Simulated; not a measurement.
Run on ScF$_{3}$: DFT, r2SCAN, PAW with the program's default frozen-core files, scalar-relativistic. This run: the undistorted cell.

The cell is Materials Project entry mp-10694, used as a structure alone.

Command: `dft run input.yaml --threads 1 --pin off --max-ram 3072MiB --backend cpu --events-out ev --progress --plain --runs-dir out` It took 9.6 s on 1 thread of Arm Neoverse V1, on a shared host, peak memory 0.45 GiB.

```yaml
crystal:
  lattice:
    - [2.8568377683, 1.6493960546, 2.3311475933]
    - [-2.8568377683, 1.6493960546, 2.3311475933]
    - [0.0, -3.2987921091, 2.3311475933]
  atoms:
    - { symbol: Sc, position: [0.0, 0.0, 0.0] }
    - { symbol: F, position: [0.5, 0.00193025, 0.99806975] }
    - { symbol: F, position: [0.00193025, 0.99806975, 0.5] }
    - { symbol: F, position: [0.99806975, 0.5, 0.00193025] }
kpoints:
  mp_grid: { grid: [5, 5, 5] }
scf:
  occupations: { method: fermi_dirac, width: 0.03 }
hamiltonian:
  xc: r2scan
  pseudopotentials: { kind: paw }
output:
  forces: true
  stress: true
  eigenvalues: true
  efg: { contact_densities: true }
  populations: true
  write_density: true
  write_potential: true
  elf: true
  volumetric_format: npy
```

Output:

```
Engine: dft
Pseudopotentials: kind: paw
Pseudopotential: Sc, paw, valence charge 11, recommended cutoff 500 eV (meta_gga), Sc.paw
Pseudopotential: F, paw, valence charge 7, recommended cutoff 500 eV (meta_gga), F.paw
Functional definition: r2SCAN
  parameter k0 = 0.174
  parameter k1 = 0.065
  parameter a1 = 4.9479
  exchange = r2scan_x(k0 = k0, k1 = k1, a1 = a1)
  correlation = r2scan_c
Crystal: 4 atoms, lattice volume = 65.907 Å³
Basis set: ecut = 500 eV, 1743 PW (Γ), exchange–correlation on 120×120×120 points (64 copies of the dense FFT grid, shifted against one another)
Bands: 20, of which v1, the nominal top of the filled ones, is band 16 counted from 1 (15 counted from 0)
Symmetry: 6 space group operations
Space group: R32 (ITA 155), of the structure as read, at distance tolerance 4.0e-5 Å
k-points: 19 of 125 (time reversal used)
Non-local potential: Sc, projectors of the file, l = 0: 3, l = 1: 2, l = 2: 3, l = 3: 1
Non-local potential: F, projectors of the file, l = 0: 2, l = 1: 2, l = 2: 1
PAW form: soft (Blöchl's): semilocal exchange-correlation on the pseudo side does not see the compensation charge
PAW frozen core: Sc, regenerated for the run's functional (the file was generated under x = pbe(κ = 0.804, μ = 0.2195149727645171), c = pbe(β = 0.06672455060314922))
PAW frozen core: F, regenerated for the run's functional (the file was generated under x = pbe(κ = 0.804, μ = 0.2195149727645171), c = pbe(β = 0.06672455060314922))
PAW one-centre angular grid: Sc, 590 points (default); XC on 160 Gauss nodes
PAW one-centre angular grid: F, 302 points (default); XC on 160 Gauss nodes
Initial density: superposition of atomic densities (neutral atoms: chi_scale 0, normalization atom), corrected by the library's trained network
Initial wavefunctions: pseudopotential atomic-orbital guess
Functional: x = r2scan, c = r2scan; τ floored in thin density (d = 2e-4 eV/Å³)
SCF iter   1: F=—  HF=-4578.163434 eV  |F-HF|=—  |Δ(HF+E_count)|=         —  Δρ=1.31e-2  dr2=1.15e-1  dr2_τ=1.18e-1  ethr=1.77e-3  ⟨swp⟩=6.1  Hψ=1664  notcnv=0
preconditioner: auto → Resta (q_TF=auto, 2.419 Å⁻¹)  ε∞=2.8  [insulator: Δε(μ)=7.541 eV  Ē_g=18.578 eV  σ=0.030 eV  W_gap=1.00  n_scr=18 (ndim 8)  ℏωp=25.1 eV  f_vac=0.298  D(μ)=0.00/eV (n_scr^D=0)  ε∞_Penn≈2.8]
SCF iter   2: F=—  HF=-4578.201754 eV  |F-HF|=—  |Δ(HF+E_count)|=   3.83e-2  Δρ=5.38e-3  dr2=6.37e-3  dr2_τ=2.82e-3  ethr=3.58e-4  ⟨swp⟩=2.2  Hψ=829  notcnv=0
SCF iter   3: F=—  HF=-4578.200936 eV  |F-HF|=—  |Δ(HF+E_count)|=   8.18e-4  Δρ=2.03e-3  dr2=1.50e-3  dr2_τ=2.40e-4  ethr=1.99e-5  ⟨swp⟩=3.0  Hψ=741  notcnv=0
SCF iter   4: F=—  HF=-4578.200709 eV  |F-HF|=—  |Δ(HF+E_count)|=   2.28e-4  Δρ=3.52e-4  dr2=3.36e-5  dr2_τ=1.10e-5  ethr=4.70e-6  ⟨swp⟩=2.0  Hψ=740  notcnv=0
SCF iter   5: F=—  HF=-4578.200732 eV  |F-HF|=—  |Δ(HF+E_count)|=   2.32e-5  Δρ=4.19e-5  dr2=1.02e-6  dr2_τ=1.53e-7  ethr=1.05e-7  ⟨swp⟩=2.0  Hψ=591  notcnv=0
SCF iter   6: F=-4578.200734 eV  HF=-4578.200734 eV  |F-HF|=1.52e-7  |Δ(HF+E_count)|=   2.03e-6  Δρ=1.12e-5  dr2=9.53e-8  dr2_τ=6.53e-9  ethr=3.13e-10  ⟨swp⟩=8.8  Hψ=2584  notcnv=0
SCF 1 converged in 6 iterations: F = -4578.200734 eV  dr2 = 9.53e-8
  greatest PAW one-centre occupation: 0.998 electrons in one spin orbital (limit 2), on the Sc atom at site 0 (counted from 0), in its partial waves of l = 0
SCF converged after 6 iterations
Free energy (F): -4578.200734 eV
Harris-Foulkes:  -4578.200734 eV  (|F-HF|=1.52e-7)
Internal energy: -4578.200734 eV  (E = F + TS)
E sigma→0 (E₀):  -4578.200734 eV
Fermi energy:    2.509058 eV
--- Per-component energies (eV) ---
  E_band       = -427.169806
  E_kinetic    = 886.183086
  E_local      = -3391.358669  (includes V_loc(G=0)·N_el)
  E_nonlocal   = 293.588113
  E_hartree    = 1284.135656
  E_xc         = -339.661811
  E_vxc        = -493.290830  (∫ρ·V_xc dr)
  E_paw        = -1571.115896  (= ΣΔE_a)
  E_vpaw       = -326.201903  (= ΣTr[D̂ρ^β])
  E_aug_tail   = 0.003029  (compensation charges beyond the density's cutoff)
  E_vtau       = 35.636806  (kinetic-family band-sum trace: ∫τ·v_τ [+ j·A + Jᵃ·Aᵃ] dr)
  E_ewald      = -1739.641575
  E_core_change = -0.332666  (= ΣΔE_core)
  E_smearing   = -0.000000  (= −TS)
  E_closure    = -0.000000  (closes the sum)
  Σ components = -4578.200734   (vs F -4578.200734, Δ=0.00e0)
--- Forces (eV/Å), atoms counted from 1 ---
  atom   1  Sc     0.00000000     0.00000000    -0.00000000
  atom   2  F      0.00714843    -0.01238144     0.00000000
  atom   3  F     -0.01429686     0.00000000     0.00000000
  atom   4  F      0.00714843     0.01238144    -0.00000000
  max |Σ_I F_I| component: 1.73e-18 eV/Å
--- Stress (GPa, compression-positive) ---
       -0.661274      -0.000000       0.000000
       -0.000000      -0.661274       0.000000
        0.000000       0.000000      -0.631875
  P = ⅓ Tr σ = -0.6515 GPa (-6.515 kbar)
--- PAW observables at the nuclei: V_zz in 10²¹ V/m², potentials from the cell's mean, atoms counted from 1 ---
  atom   1  Sc V_zz =    +0.014400   η = 0.0000   by run symmetry: allowed
            electrostatic potential = -2361.217018 V   contact ρ = 48503.101040 e/Å³
  atom   2  F  V_zz =    +5.945131   η = 0.0002   by run symmetry: allowed
            electrostatic potential = -734.009090 V   contact ρ = 3119.654592 e/Å³
  atom   3  F  V_zz =    +5.945131   η = 0.0002   by run symmetry: allowed
            electrostatic potential = -734.009090 V   contact ρ = 3119.654592 e/Å³
  atom   4  F  V_zz =    +5.945131   η = 0.0002   by run symmetry: allowed
            electrostatic potential = -734.009090 V   contact ρ = 3119.654592 e/Å³
--- Band table (eV; the first three rows and the last of 19) ---
  k-point 0: bands = ["-48.6783", "-26.3297", "-26.3296", "-26.3296", "-22.1013", "-21.8545", "-21.8545", "-2.6557", "-2.6557", "-2.6543", "-1.5197", "-1.5179", "-1.5179", "-1.4738", "-1.4738", "-1.4716", "5.9892", "5.9901", "5.9901", "7.6007"]
  k-point 1: bands = ["-48.6768", "-26.5028", "-26.3283", "-26.3282", "-22.0387", "-21.8529", "-21.6063", "-3.0375", "-2.6093", "-2.6083", "-1.8059", "-1.6698", "-1.6692", "-1.5564", "-1.4871", "-1.4847", "6.0022", "6.2748", "6.2750", "7.6097"]
  k-point 2: bands = ["-48.6743", "-26.7481", "-26.3261", "-26.3260", "-22.0159", "-21.8505", "-21.1505", "-3.7825", "-2.4879", "-2.4868", "-2.0955", "-1.9709", "-1.9703", "-1.6183", "-1.4838", "-1.4814", "6.0226", "6.7369", "6.7369", "7.6233"]
  k-point 18: bands = ["-48.6665", "-26.7407", "-26.7393", "-26.7382", "-21.1606", "-21.1368", "-21.1367", "-3.8113", "-3.7251", "-3.7229", "-3.0071", "-2.9737", "-2.9700", "-1.0425", "-1.0416", "-1.0111", "7.3461", "7.3605", "7.3629", "10.0826"]
--- Löwdin populations: 4 sites ---
  site symbol       q [e]
     0     Sc      9.4481
     1      F      7.4946
     2      F      7.4946
     3      F      7.4946
  spilling = 0.002126 (of n_electrons = 32.000000)
```

populations.tsv:

```
# site	symbol	l	j	q
# orbitals = lowdin
# n_electrons = 32.000000
# spilling = 0.002126
0	Sc	0_3S	-	1.984857
0	Sc	0_4S	-	0.269384
0	Sc	1_3P	-	5.991300
0	Sc	2_3D	-	1.202531
1	F	0_2S	-	1.876422
1	F	1_2P	-	5.618211
2	F	0_2S	-	1.876422
2	F	1_2P	-	5.618211
3	F	0_2S	-	1.876422
3	F	1_2P	-	5.618211
```

Next run (one bond, the shortest of the undistorted cell, set to 2.121 Å), as changes to the input before:

```diff
   atoms:
-    - { symbol: Sc, position: [0.0, 0.0, 0.0] }
-    - { symbol: F, position: [0.5, 0.00193025, 0.99806975] }
+    - { symbol: Sc, position: [0.0125, -4.82562e-05, 4.82562e-05] }
+    - { symbol: F, position: [0.4875, 0.0019785062, 0.9980214938] }
   populations: true
-  write_density: true
-  write_potential: true
-  elf: true
-  volumetric_format: npy
```

Command: `dft run input.yaml --threads 1 --pin off --max-ram 3072MiB --backend cpu --events-out ev --progress --plain --runs-dir out` It took 27 s on 1 thread of Arm Neoverse V1, on a shared host, peak memory 0.5 GiB.

Results part of the output:

```
SCF 1 converged in 7 iterations: F = -4578.151476 eV  dr2 = 2.66e-8
  greatest PAW one-centre occupation: 0.998 electrons in one spin orbital (limit 2), on the Sc atom at site 0 (counted from 0), in its partial waves of l = 0
SCF converged after 7 iterations
Free energy (F): -4578.151476 eV
Harris-Foulkes:  -4578.151476 eV  (|F-HF|=2.63e-8)
Internal energy: -4578.151476 eV  (E = F + TS)
E sigma→0 (E₀):  -4578.151476 eV
Fermi energy:    2.540233 eV
--- Per-component energies (eV) ---
  E_band       = -426.988547
  E_kinetic    = 886.595380
  E_local      = -3397.357883  (includes V_loc(G=0)·N_el)
  E_nonlocal   = 293.762200
  E_hartree    = 1287.052371
  E_xc         = -339.717478
  E_vxc        = -493.387076  (∫ρ·V_xc dr)
  E_paw        = -1571.228023  (= ΣΔE_a)
  E_vpaw       = -326.357074  (= ΣTr[D̂ρ^β])
  E_aug_tail   = 0.003056  (compensation charges beyond the density's cutoff)
  E_vtau       = 35.649121  (kinetic-family band-sum trace: ∫τ·v_τ [+ j·A + Jᵃ·Aᵃ] dr)
  E_ewald      = -1736.928431
  E_core_change = -0.332666  (= ΣΔE_core)
  E_smearing   = -0.000000  (= −TS)
  E_closure    = 0.000000  (closes the sum)
  Σ components = -4578.151476   (vs F -4578.151476, Δ=0.00e0)
--- Forces (eV/Å), atoms counted from 1 ---
  atom   1  Sc    -0.67556034    -0.38978379    -0.55091748
  atom   2  F      0.77209396     0.43153622     0.62546946
  atom   3  F     -0.05980308    -0.02725392    -0.03669714
  atom   4  F     -0.03708318    -0.01470505    -0.03814783
  max |Σ_I F_I| component: 3.53e-4 eV/Å
--- Stress (GPa, compression-positive) ---
        0.362469       0.586854       0.814844
        0.586854      -0.246279       0.455619
        0.814843       0.455618       0.086627
  P = ⅓ Tr σ = 0.0676 GPa (0.676 kbar)
--- PAW observables at the nuclei: V_zz in 10²¹ V/m², potentials from the cell's mean, atoms counted from 1 ---
  atom   1  Sc V_zz =    -0.208840   η = 0.1070   by run symmetry: allowed
            electrostatic potential = -2361.299743 V   contact ρ = 48503.186153 e/Å³
  atom   2  F  V_zz =    +5.568092   η = 0.0037   by run symmetry: allowed
            electrostatic potential = -733.964069 V   contact ρ = 3119.757031 e/Å³
  atom   3  F  V_zz =    +5.910398   η = 0.0014   by run symmetry: allowed
            electrostatic potential = -734.029054 V   contact ρ = 3119.643409 e/Å³
  atom   4  F  V_zz =    +5.920145   η = 0.0030   by run symmetry: allowed
            electrostatic potential = -734.029440 V   contact ρ = 3119.643793 e/Å³
--- Band table (eV; the first three rows and the last of 63) ---
  k-point 0: bands = ["-48.6201", "-26.3636", "-26.2702", "-26.2697", "-22.0916", "-21.8444", "-21.8335", "-2.6581", "-2.6486", "-2.6475", "-1.5909", "-1.5884", "-1.5082", "-1.5047", "-1.4703", "-1.4668", "6.0374", "6.0725", "6.0792", "7.6193"]
  k-point 1: bands = ["-48.6186", "-26.4453", "-26.3620", "-26.2683", "-22.0320", "-21.8384", "-21.5853", "-3.0229", "-2.6114", "-2.6014", "-1.8776", "-1.6648", "-1.6594", "-1.5610", "-1.5566", "-1.5034", "6.0909", "6.3225", "6.3453", "7.7001"]
  k-point 2: bands = ["-48.6161", "-26.6926", "-26.3599", "-26.2662", "-22.0096", "-21.8358", "-21.1276", "-3.7601", "-2.4978", "-2.4816", "-2.1701", "-1.9534", "-1.9420", "-1.6237", "-1.5663", "-1.4984", "6.1115", "6.7834", "6.8009", "7.7129"]
  k-point 62: bands = ["-48.6131", "-26.7753", "-26.4413", "-26.4370", "-21.6558", "-21.5469", "-21.1522", "-3.8079", "-2.9474", "-2.9022", "-2.6720", "-2.5408", "-2.1403", "-1.4430", "-1.3948", "-1.2697", "6.6044", "7.0221", "7.0431", "8.6196"]
--- Löwdin populations: 4 sites ---
  site symbol       q [e]
     0     Sc      9.4563
     1      F      7.4827
     2      F      7.4964
     3      F      7.4966
  spilling = 0.002127 (of n_electrons = 32.000000)
```

Next run (one bond, the shortest of the undistorted cell, set to 1.717 Å), as changes to the input before:

```diff
   atoms:
-    - { symbol: Sc, position: [0.0125, -4.82562e-05, 4.82562e-05] }
-    - { symbol: F, position: [0.4875, 0.0019785062, 0.9980214938] }
+    - { symbol: Sc, position: [-0.0375, 0.0001447688, -0.0001447688] }
+    - { symbol: F, position: [0.5375, 0.0017854812, 0.9982145188] }
   populations: true
+  write_density: true
+  write_potential: true
+  elf: true
+  volumetric_format: npy
```

Results part of the output:

```
SCF 1 converged in 7 iterations: F = -4577.593101 eV  dr2 = 2.77e-8
  greatest PAW one-centre occupation: 0.999 electrons in one spin orbital (limit 2), on the Sc atom at site 0 (counted from 0), in its partial waves of l = 1
SCF converged after 7 iterations
Free energy (F): -4577.593101 eV
Harris-Foulkes:  -4577.593101 eV  (|F-HF|=9.66e-8)
Internal energy: -4577.593101 eV  (E = F + TS)
E sigma→0 (E₀):  -4577.593101 eV
Fermi energy:    2.789871 eV
--- Per-component energies (eV) ---
  E_band       = -425.877967
  E_kinetic    = 889.942799
  E_local      = -3445.870242  (includes V_loc(G=0)·N_el)
  E_nonlocal   = 295.269733
  E_hartree    = 1310.407865
  E_xc         = -340.132889
  E_vxc        = -494.113495  (∫ρ·V_xc dr)
  E_paw        = -1572.184739  (= ΣΔE_a)
  E_vpaw       = -327.670663  (= ΣTr[D̂ρ^β])
  E_aug_tail   = 0.003189  (compensation charges beyond the density's cutoff)
  E_vtau       = 35.745328  (kinetic-family band-sum trace: ∫τ·v_τ [+ j·A + Jᵃ·Aᵃ] dr)
  E_ewald      = -1714.696152
  E_core_change = -0.332666  (= ΣΔE_core)
  E_smearing   = -0.000000  (= −TS)
  E_closure    = 0.000000  (closes the sum)
  Σ components = -4577.593101   (vs F -4577.593101, Δ=0.00e0)
--- Forces (eV/Å), atoms counted from 1 ---
  atom   1  Sc     3.63889346     2.06501987     2.95587083
  atom   2  F     -3.83822508    -2.20283652    -3.12864868
  atom   3  F      0.09010577     0.06257065     0.08493891
  atom   4  F      0.10961877     0.07549869     0.08817377
  max |Σ_I F_I| component: 3.93e-4 eV/Å
--- Stress (GPa, compression-positive) ---
        9.697402       5.572828       7.952002
        5.572828       2.992782       4.606339
        7.952001       4.606340       6.364953
  P = ⅓ Tr σ = 6.3517 GPa (63.517 kbar)
--- PAW observables at the nuclei: V_zz in 10²¹ V/m², potentials from the cell's mean, atoms counted from 1 ---
  atom   1  Sc V_zz =    -2.000509   η = 0.0301   by run symmetry: allowed
            electrostatic potential = -2361.950679 V   contact ρ = 48503.918479 e/Å³
  atom   2  F  V_zz =    +2.929825   η = 0.0160   by run symmetry: allowed
            electrostatic potential = -733.618435 V   contact ρ = 3120.592688 e/Å³
  atom   3  F  V_zz =    +5.683568   η = 0.0245   by run symmetry: allowed
            electrostatic potential = -734.179006 V   contact ρ = 3119.570878 e/Å³
  atom   4  F  V_zz =    +5.661011   η = 0.0185   by run symmetry: allowed
            electrostatic potential = -734.177726 V   contact ρ = 3119.569094 e/Å³
--- Band table (eV; the first three rows and the last of 63) ---
  k-point 0: bands = ["-48.2066", "-26.8755", "-25.8277", "-25.8263", "-21.9531", "-21.6782", "-21.6187", "-2.7485", "-2.7435", "-2.7222", "-2.1135", "-2.1016", "-1.6939", "-1.4043", "-1.3277", "-1.3225", "6.3921", "6.7231", "6.7410", "7.5616"]
  k-point 1: bands = ["-48.2050", "-26.8738", "-26.0121", "-25.8262", "-21.8824", "-21.6380", "-21.4101", "-2.9754", "-2.7192", "-2.6599", "-2.5052", "-2.0843", "-1.6587", "-1.5115", "-1.4804", "-1.4454", "6.6498", "6.7522", "6.8919", "8.0357"]
  k-point 2: bands = ["-48.2026", "-26.8706", "-26.2722", "-25.8240", "-21.8543", "-21.6331", "-20.9578", "-3.5901", "-2.7932", "-2.6610", "-2.5886", "-2.0146", "-1.7811", "-1.7761", "-1.6051", "-1.5309", "6.7494", "7.1172", "7.2856", "8.3653"]
  k-point 62: bands = ["-48.1992", "-27.2221", "-26.0102", "-26.0049", "-21.4962", "-21.3836", "-21.0100", "-4.0570", "-3.1333", "-3.0852", "-2.7172", "-2.6586", "-1.9872", "-1.5898", "-1.3524", "-1.2463", "6.9437", "7.5533", "7.5654", "9.0120"]
--- Löwdin populations: 4 sites ---
  site symbol       q [e]
     0     Sc      9.5203
     1      F      7.3896
     2      F      7.5102
     3      F      7.5097
  spilling = 0.002194 (of n_electrons = 32.000000)
```

Next run (one bond, the shortest of the undistorted cell, set to 1.616 Å), as changes to the input before:

```diff
   atoms:
-    - { symbol: Sc, position: [-0.0375, 0.0001447688, -0.0001447688] }
-    - { symbol: F, position: [0.5375, 0.0017854812, 0.9982145188] }
+    - { symbol: Sc, position: [-0.05, 0.000193025, -0.000193025] }
+    - { symbol: F, position: [0.55, 0.001737225, 0.998262775] }
```

Command: `dft run input.yaml --threads 1 --pin off --max-ram 3072MiB --backend cpu --events-out ev --progress --plain --runs-dir out` It took 28 s on 1 thread of Arm Neoverse V1, on a shared host, peak memory 0.49 GiB.

Results part of the output:

```
SCF 1 converged in 6 iterations: F = -4576.850138 eV  dr2 = 5.62e-8
  greatest PAW one-centre occupation: 1.000 electrons in one spin orbital (limit 2), on the Sc atom at site 0 (counted from 0), in its partial waves of l = 1
SCF converged after 6 iterations
Free energy (F): -4576.850138 eV
Harris-Foulkes:  -4576.850138 eV  (|F-HF|=1.38e-7)
Internal energy: -4576.850138 eV  (E = F + TS)
E sigma→0 (E₀):  -4576.850138 eV
Fermi energy:    2.987984 eV
--- Per-component energies (eV) ---
  E_band       = -425.335304
  E_kinetic    = 892.922691
  E_local      = -3489.255061  (includes V_loc(G=0)·N_el)
  E_nonlocal   = 296.879466
  E_hartree    = 1330.991917
  E_xc         = -340.438574
  E_vxc        = -494.664468  (∫ρ·V_xc dr)
  E_paw        = -1573.165231  (= ΣΔE_a)
  E_vpaw       = -329.027786  (= ΣTr[D̂ρ^β])
  E_aug_tail   = 0.003189  (compensation charges beyond the density's cutoff)
  E_vtau       = 35.823340  (kinetic-family band-sum trace: ∫τ·v_τ [+ j·A + Jᵃ·Aᵃ] dr)
  E_ewald      = -1694.455868
  E_core_change = -0.332666  (= ΣΔE_core)
  E_smearing   = -0.000000  (= −TS)
  E_closure    = 0.000000  (closes the sum)
  Σ components = -4576.850138   (vs F -4576.850138, Δ=0.00e0)
--- Forces (eV/Å), atoms counted from 1 ---
  atom   1  Sc     6.86786865     3.89812190     5.57943465
  atom   2  F     -7.07237374    -4.04096944    -5.75775694
  atom   3  F      0.09284158     0.06492001     0.08724344
  atom   4  F      0.11172019     0.07797982     0.09113558
  max |Σ_I F_I| component: 5.67e-5 eV/Å
--- Stress (GPa, compression-positive) ---
       18.915917      10.598214      15.124549
       10.598215       6.228021       8.713157
       15.124547       8.713155      12.583437
  P = ⅓ Tr σ = 12.5758 GPa (125.758 kbar)
--- PAW observables at the nuclei: V_zz in 10²¹ V/m², potentials from the cell's mean, atoms counted from 1 ---
  atom   1  Sc V_zz =    -3.494825   η = 0.0220   by run symmetry: allowed
            electrostatic potential = -2362.501407 V   contact ρ = 48504.592376 e/Å³
  atom   2  F  V_zz =    +1.138366   η = 0.0443   by run symmetry: allowed
            electrostatic potential = -733.334833 V   contact ρ = 3121.380738 e/Å³
  atom   3  F  V_zz =    +5.457573   η = 0.0512   by run symmetry: allowed
            electrostatic potential = -734.297701 V   contact ρ = 3119.523457 e/Å³
  atom   4  F  V_zz =    +5.433739   η = 0.0421   by run symmetry: allowed
            electrostatic potential = -734.296799 V   contact ρ = 3119.520580 e/Å³
--- Band table (eV; the first three rows and the last of 63) ---
  k-point 0: bands = ["-47.9140", "-27.5755", "-25.4775", "-25.4757", "-21.7979", "-21.5519", "-21.2533", "-3.2091", "-3.2072", "-2.8255", "-2.1907", "-2.1809", "-1.7409", "-1.3244", "-1.2093", "-1.2028", "6.6732", "7.2706", "7.2929", "7.5093"]
  k-point 1: bands = ["-47.9124", "-27.5734", "-25.6712", "-25.4760", "-21.7142", "-21.3622", "-21.2019", "-3.2819", "-3.1990", "-2.9231", "-2.5379", "-2.1413", "-1.6803", "-1.4042", "-1.3600", "-1.3493", "6.9347", "7.2878", "7.3441", "8.0205"]
  k-point 2: bands = ["-47.9099", "-27.5699", "-25.9417", "-25.4738", "-21.6868", "-21.2830", "-20.8202", "-3.4934", "-3.3753", "-3.1821", "-2.6517", "-2.0218", "-1.6769", "-1.6599", "-1.5511", "-1.4689", "7.2841", "7.3897", "7.6965", "8.8077"]
  k-point 62: bands = ["-47.9063", "-27.8478", "-25.6697", "-25.6635", "-21.3680", "-21.2520", "-20.6897", "-4.2284", "-3.5893", "-3.5773", "-2.6052", "-2.5414", "-1.8645", "-1.5939", "-1.3377", "-1.1296", "7.2120", "7.9910", "8.0356", "9.3292"]
--- Löwdin populations: 4 sites ---
  site symbol       q [e]
     0     Sc      9.5749
     1      F      7.3099
     2      F      7.5207
     3      F      7.5200
  spilling = 0.002327 (of n_electrons = 32.000000)
```

The PAW files were made under PBE.
